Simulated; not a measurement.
This script for a phonon calculation by linear response of O, space group Fd-3m with the DFT code, driven from Python holds a mistake.

The script, `o_dfpt.py`:
```python
"""DFPT phonons of O."""

from pathlib import Path

import dft as az
import numpy as np
from pymatgen.core import Lattice, Structure
from pymatgen.io.ase import AseAtomsAdaptor

pmg_structure = Structure(
    Lattice([(0.0, 2.17086, 2.17086), (2.17086, 0.0, 2.17086), (2.17086, 2.17086, 0.0)]),
    ["O", "O"],
    [
        (0.25, 0.25, 0.25),
        (0.0, 0.0, 0.0),
    ],
)
xtal = az.Crystal.from_ase(AseAtomsAdaptor.get_atoms(pmg_structure))

job = (
    xtal.calculation()
    .functional("lda")
    .basis(380, density_ratio=4)  # plane waves up to this kinetic energy
    .occupations("fixed")  # no smearing
    .mixing("anderson")
    .initial_density(normalization="cell")
    .kpoints(8, 8, 8)
    .phonons("dfpt")
)
result = job.run(runs_dir="runs")
ph = result.phonons

print("Gamma modes (1/cm):", " ".join(f"{w:.1f}" for w in ph.gamma_omega_inv_cm))
print("in meV:", " ".join(f"{w * 0.1239842:.2f}" for w in ph.gamma_omega_inv_cm))
```

```console
$ python o_dfpt.py
DeckWarning: basis.ecutwfc = 380 eV is below the records' recommended 420 eV, and the density's cutoff is lower with it unless basis.ecutrho_ratio is high enough to keep the records' density cutoff: compare with a run at a higher cutoff
DeckWarning: basis.ecutrho_ratio = 4 (ecutrho = 1520 eV) is below the records' recommended 1680 eV
RunWarning: iter 1: σ=0 fill of 6 bands saw a band overlap (occupied 3.3592 eV > unoccupied 2.2112 eV) — on an unconverged iterate often a transient of an unconverged empty band; one that stands at the close is told there (band_overlap_at_count); if the run fails to converge, the spectrum is likely genuinely metallic at σ=0 — use a smearing of finite width or the tetrahedron method (which not every kind of run takes: see the entry of scf.occupations.method in the input reference), with at least one empty band (raise scf.n_extra_bands, or leave it out; where the count is already the smallest k-point's plane-wave count, raise basis.ecutwfc first)
RunWarning: a fill by count may have filled part of one level: at k-index 2 the highest filled band, 2.775635 eV, and the lowest empty band, 2.775635 eV, stand 3.109e-15 eV apart, within the solve's uncertainty, 1.000e-5 eV. If they are one level, whatever splits it, however little, can move the result. A smearing (`scf.occupations.method` with a `width`) well over the split that the run's distortions make, where the deck can take one, can fill the level evenly. On an open shell (a free atom, a radical) an even fill, a smearing's or one that the run's symmetry operations hold, can lie tenths of an eV above a state that splits the level, and an energy difference taken against it is then off by as much. To look for that state on an open shell, re-run with `crystal.symmetry.detect: false`, without `crystal.symmetry.time_reversal: true` (on a non-collinear deck from a starting moment too), where the deck allows it, and compare the energies; that run can end on one of several states, or fail to converge. If the gap is true, a tighter SCF threshold (`scf.convergence.dr2_threshold`, or `saddle.dr2_threshold`, `phonons.dr2_threshold` by `fd` or `hamiltonian.hubbard.lr.dr2_threshold` where [...]
RunWarning: the bands overlap at the fill by count (6 filled at each k-point of a channel): the highest filled level, 3.261948 eV at k-index 4, stands 1.1390 eV over the lowest empty one, 2.122914 eV at k-index 0, so that a fill of the lowest levels lies lower and no gap is reported. A metal, or a carrier in a host's bands, wants a smearing of finite width or the tetrahedron method (`scf.occupations.method`). A defect's level that its images broaden is meant whole, and this fill is then the right one; a shifted mesh or single k-points narrow the overlap
Traceback (most recent call last):
  File "o_dfpt.py", line 30, in <module>
    result = job.run(runs_dir="runs")
  ...
dft.StepError: a DFPT response about bands that are each full or empty needs each spin channel's highest filled band to stand apart from its lowest empty one at every k-point that it solves. Channel 0 fills its lowest 6 bands, and at k = (0, 0, 0) (k in fractional coordinates) the highest filled band, 2.122914 eV, and the lowest empty band, 2.122914 eV, cannot be told apart: 9.770e-15 eV apart, within the solve's uncertainty, 1.000e-5 eV. If they are one level, only part of it is filled, and the response would follow whichever part the eigensolver returned. If the two levels are distinct, lower that uncertainty (tighten scf.convergence.dr2_threshold (if unset, the value in force may already be tighter than the key's default, set by another part of the input; each SCF's setup event in the run's event stream (--events-out) reports it as dr2_threshold_ev); where that does not lower it, raise scf.n_extra_bands). Where the level is cut at k + q alone, scf.occupations.method: fixed can fill it evenly if scf.n_extra_bands reaches past it. Otherwise scf.occupations.method: fermi_dirac with the default scf.occupations.width fills such a level evenly, which leaves it partly filled; [...]
The last result that the run could keep is in <dir> where next_state_free_energy_ev on a file's second line is a number, the run has left its state, where lower_state_in_no_save there is true it has gone on to a lower one that no save has, where lower_state_not_kept there is true it has shown a lower one that it does not keep, where withdrawn there is true it has taken that telling back, where relaxation_convergence_pending there is true the relaxation had not been seen to end on it, where checkpoint_pending there is true a resume need not go on from it, and where ended_on there is non_converged, with further_exchange_loops ahead (goes_on_to, as later_telling there has it, where it stands), the run gives no result, that one neither; one whose goes_on_to is unconverged_end is of a structure not shown to be relaxed.
```
(Warnings from the package without file and line, shortened; library frames cut from the traceback.)

Why does it end like this?

The fault: fixed occupations, though the bands overlap at this level of theory. The correction:

```diff
--- before
+++ after
@@ -23,3 +23,3 @@
     .basis(380, density_ratio=4)  # plane waves up to this kinetic energy
-    .occupations("fixed")  # no smearing
+    .occupations("fermi_dirac", width=0.05)  # smearing steadies the SCF of a metal
     .mixing("anderson")
```

With that change:

```console
$ python o_dfpt.py
DeckWarning: basis.ecutwfc = 380 eV is below the records' recommended 420 eV, and the density's cutoff is lower with it unless basis.ecutrho_ratio is high enough to keep the records' density cutoff: compare with a run at a higher cutoff
DeckWarning: basis.ecutrho_ratio = 4 (ecutrho = 1520 eV) is below the records' recommended 1680 eV
Gamma modes (1/cm): -932.3 -932.3 -932.3 0.0 0.0 0.0
in meV: -115.59 -115.59 -115.59 0.00 0.00 0.00
```
(Warnings from the package without file and line.)

What to keep in mind:
- The settings weren't tested for convergence.
- The cutoff lies under the one recommended for these potentials.
- The cell isn't relaxed first, so the values belong to this volume.
- For a metal this k-point mesh is coarse: on a finer one energies can move by several to tens of meV an atom and pressures by half a GPa or more, differences at one mesh by less.
- A negative frequency stands for an imaginary mode.
- No spin polarisation was allowed.
- This isn't the structure that O takes at ambient conditions.
- The structure is taken as given; imaginary modes can come from an unrelaxed or unstable start.
- The whole script took 2.2 s on 1 thread of Arm Neoverse V2 (shared host), peak memory 0.41 GiB.

(Lines on the test bed's own set-up are left out of the output.)
